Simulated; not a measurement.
ZrO2: the gap under strain

ZrO2, I4_1/amd, a = 4.013 Å, c = 10.696 Å. This isn't the usual stable structure of the compound. The program: r2SCAN, PAW, 500 eV, Γ-centred 6×6×2 mesh on 12 atoms, Gaussian smearing 0.02 eV; no spin polarisation. Series: equal strain along all axes, cell held, atoms relaxed; x is the strain in per cent. The gap is sought over the whole zone.

```
x (%) gap y (eV)
 -4.5           ?
 -3.0       4.729
 -1.5       4.625
  0.0       4.494
  1.5       4.345
  3.0       4.184
  4.5       4.017
```

Question: Fit y = E0 + c1 x + c2 x² to the other rows, give the deformation potential for this strain, and predict the missing gap.

Answer: Least squares on the rows shown. y = 4.4916 − 0.090669 x − 0.0034524 x². The deformation potential is 100 c1 = -9.07 eV per unit strain of each axis, or a third of that, -3.02 eV, as the usual dE_g/d ln V. At x = -4.5 the fit asked for gives 4.830 eV. The run gave 4.801 eV, so the fit is 0.029 eV too high, 3.7 % of the span of the series, against an rms of 0.004 eV on the fitted rows. The row lies outside the fitted range. With a term in x³ added, a fit to the same known rows predicts 4.801 eV, so most of the miss is curvature that the known rows already hold.

Semilocal functionals give gaps under the measured ones; changes of the gap mostly carry over better.

Cost: 14 of the runs behind this (inputs of 12 atoms) needed 34 s to 3.2 min of wall time each (median 2.6 min), on one thread of Arm Neoverse V1 or Intel Xeon at 2.5 GHz (Skylake/Cascade Lake). For example: r2SCAN single point, 34 s; r2SCAN relaxation (6 runs), 2.3 to 3.2 min each. Each time covers all that its run computed. The hosts were shared, and the program was a development build.
